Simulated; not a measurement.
# What strain does to Li3OBr (Pm-3m)

A 5-atom cell of Li3OBr started from a crystallographic database, relaxed with r2SCAN in a plane-wave code. Space group Pm-3m (No. 221), cubic; a = 3.952 Å in the conventional setting, 12.35 Å³ an atom. Li has 2 O at 1.98 Å and 4 Br at 2.79 Å; Br has 12 Li at 2.79 Å; O has 6 Li at 1.98 Å.

The axes x, y and z are those of this cell:
```
Li Br O
1.0
     3.95224    0.00000    0.00000
     0.00000    3.95224    0.00000
     0.00000    0.00000    3.95224
Li Br O
3 1 1
Direct
  0.50000 0.00000 0.00000
  0.00000 0.50000 0.00000
  0.00000 0.00000 0.50000
  0.50000 0.50000 0.50000
  0.00000 0.00000 0.00000
```

Unstrained: The PBE gap is direct at M: 4.428 eV. The r2SCAN gap is direct at M: 5.170 eV. With HSE06 the gap is 5.883 eV and direct, at M. Meshes: PBE 6×6×6, r2SCAN 6×6×6, HSE06 4×4×4. Strains are changes of length per length. After each strain the atoms were relaxed again with r2SCAN in this cell and within any symmetry left, so distortions that break it or need a larger cell weren't tested; points keep the names that they have in the unstrained zone. Calculated for a static, non-magnetic cell.

Changes of the least gap in eV (an overlap counts as a negative gap):
```
                            strain  volume change (%)  space group     PBE  r2SCAN   HSE06  energy rise, r2SCAN (meV/atom)
          uniaxial +5.45 % along y               +5.5       P4/mmm  -0.290  -0.328  -0.318                             8.8
biaxial +5.19 % in x and y, z held              +10.6       P4/mmm  -0.520  -0.494  -0.539                            22.3
          uniaxial +1.69 % along z               +1.7       P4/mmm  -0.102  -0.114  -0.111                             0.9
```

Uniaxial +5.45 % along y, other directions held. HSE06: the gap goes from 5.883 to 5.565 eV (-0.318 eV); the edges move from M to M → M [(1/2, 0, 1/2)]; the M points, equivalent before, split by 97 meV, and the valence top lies at those like (1/2, 1/2, 0); the M points, equivalent before, split by 345 meV, and the conduction bottom lies at those like (1/2, 0, 1/2). Stress change with r2SCAN, compression positive: xx -1.64, yy -3.87, zz -1.64 GPa.

Biaxial +5.19 % in x and y, z held. HSE06: the gap goes from 5.883 to 5.344 eV (-0.539 eV); it turns from direct (M) to indirect (M → Γ). Stress change with r2SCAN, compression positive: xx -4.96, yy -4.96, zz -2.87 GPa.

Uniaxial +1.69 % along z, other directions held. HSE06: the gap goes from 5.883 to 5.772 eV (-0.111 eV); the edges move from M to M → M [(1/2, 1/2, 0)]; the M points, equivalent before, split by 33 meV, and the valence top lies at those like (0, 1/2, 1/2); the M points, equivalent before, split by 117 meV, and the conduction bottom lies at those like (1/2, 1/2, 0); least and direct gap lie within 0.04 eV, so its kind isn't settled. Stress change with r2SCAN, compression positive: xx -0.55, yy -0.55, zz -1.44 GPa.

Spin-orbit coupling is left out.

The meshes of the hybrids are coarse, so their gaps aren't converged to the digits shown.

Wall time of the runs with 5 atoms in the input: PBE single point (4 runs), 1.1 to 1.8 s each; r2SCAN single point (4 runs), 2.5 to 4.5 s each; HSE06 single point (4 runs), 27 to 36 s each. They ran on 4 threads of Arm Neoverse N1. Launch command: `dft run input.yaml --threads 4 --pin off --max-ram 4608MiB --backend cpu --events-out ev --progress --plain --runs-dir out`. This isn't a like-for-like benchmark. The hosts were shared, so the times are rough. The program was a development build.
